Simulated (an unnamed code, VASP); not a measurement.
**MgSe in VASP and in the unnamed code**

File INCAR:

```
SYSTEM = MgSe
PREC = Accurate
ENCUT = 520
EDIFF = 1E-7
ISMEAR = 0
SIGMA = 0.02
LREAL = .FALSE.
LASPH = .TRUE.
NELM = 100
ALGO = Normal
ISIF = 2
LWAVE = .FALSE.
LCHARG = .FALSE.
GGA = PS
NBANDS = 16
```

File KPOINTS:

```
regular mesh
0
G
  9 9 4
  0 0 0
```

POSCAR

```
MgSe
1.0
    4.2363689926      0.0000000000      0.0000000000
   -2.1181844963      3.6688031674      0.0000000000
    0.0000000000      0.0000000000      6.7385300765
Mg Se
2 2
Direct
    0.6666666700      0.3333333300      0.4616376986
    0.3333333300      0.6666666700      0.9616376986
    0.6666666700      0.3333333300      0.9133623014
    0.3333333300      0.6666666700      0.4133623014
```

Input for the unnamed code:

```yaml
crystal:
  lattice:
    - [4.2363689926, 0.0, 0.0]
    - [-2.1181844963, 3.6688031674, 0.0]
    - [0.0, 0.0, 6.7385300765]
  atoms:
    - { symbol: Mg, position: [0.66666667, 0.33333333, 0.4616376986] }
    - { symbol: Mg, position: [0.33333333, 0.66666667, 0.9616376986] }
    - { symbol: Se, position: [0.66666667, 0.33333333, 0.9133623014] }
    - { symbol: Se, position: [0.33333333, 0.66666667, 0.4133623014] }
basis:
  ecutwfc: 420
kpoints:
  mp_grid: { grid: [9, 9, 4] }
hamiltonian:
  xc: pbesol
scf:
  occupations: { method: gaussian, width: 0.02 }
output:
  forces: true
  stress: true
  eigenvalues: true
  populations: true
```

Alike in both runs: task single point; functional PBEsol; k mesh 9 × 9 × 4; occupations gaussian, width 0.02 eV; no spin polarisation.

```csv
,VASP,unnamed code
version,VASP 6.6.1,unnamed code
potentials or method,"VASP PAW PBE potentials, release 64 (Mg, Se)","scalar-relativistic, plane waves, PAW"
plane-wave cutoff (eV),520,420
valence electrons in the cell,16,52
```

```csv
,VASP,unnamed code,unnamed code less VASP
gap on the k mesh at the Fermi level (eV),1.90,1.90,-0.001
least direct gap on the mesh (eV),1.90,1.90,-0.001
pressure (GPa),1.4,1.4,-0.02
largest component of the traceless stress (GPa),5.64,5.61,-0.034
rms of the force components (eV/Å),0.333,0.331,-0.0019
```

Atom by atom the forces differ by 0.002 eV/Å (rms over components). The two sets of potentials don't hold the same shells in valence.

Caveats: the PAW data sets were made with another functional, which shifts forces and pressure a little (VASP).

How long it took:

|  | VASP | unnamed code |
| --- | --- | --- |
| wall time | not given | 20 s |
| run on | 1 core | 1 thread |
| processor | AMD EPYC 9R45 (Zen 5) | not recorded |
| launch command | `mpirun -np 1 vasp_std > vasp.out` | `dft run input.yaml --threads 1 --pin off --max-ram 1331MiB --backend cpu --events-out ev --progress --plain --runs-dir out` |

Each run was timed once on a host shared with other jobs, which can slow it. A run may also have computed things that aren't shown. The unnamed code was a development build.
